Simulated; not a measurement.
# How settings move the results for SrHg

```
Sr Hg
1.0
     3.95500    0.00000    0.00000
     0.00000    3.95500    0.00000
     0.00000    0.00000    3.95500
Sr Hg
1 1
Direct
  0.50000 0.50000 0.50000
  0.00000 0.00000 0.00000
```

Atom numbers follow the list: Sr1, Hg2.

The cell is COD entry 1523313, as deposited and not checked against the literature; nothing was relaxed.

Spin–orbit coupling is left out, though it moves levels of the heavy atoms by tenths of an eV or more.

Level of theory: DFT, PBE, all-electron LAPW, scalar-relativistic.

Numerical set-up: a Γ-centred 8×8×8 k mesh, Fermi–Dirac smearing of 0.08 eV, basis error target 1 meV/atom, no spin polarisation. One setting is then changed at a time.

```csv
filling,energy at zero smearing less the base's (meV/atom),P (GPa),cutoff chosen (eV)
Fermi–Dirac 0.08 eV (base),0.0,1.31,144
tetrahedron,-7.6,–,144
Gaussian 0.2 eV,0.2,1.31,144
Fermi–Dirac 0.15 eV,-1.6,1.47,144
Fermi–Dirac 0.28 eV,?,1.73,144
Methfessel–Paxton 0.2 eV,0.4,?,144
```

Task: What belongs in the row "Fermi–Dirac 0.28 eV", column "energy at zero smearing less the base's (meV/atom)"?

Result: -5.8.

Task: Fill in "P (GPa)" for the row "Methfessel–Paxton 0.2 eV".

Result: 1.22.

Time and hardware: 5 timed runs behind this (inputs of 2 atoms) needed 11 to 13 s of wall time each (median 12 s), on one thread of Arm Neoverse V1 (where recorded). Launch command of the longest: `dft run input.yaml --threads 1 --pin off --max-ram 2048MiB --backend cpu --events-out ev --progress --plain --runs-dir out`. Some hosts were shared, and the program was a development build.
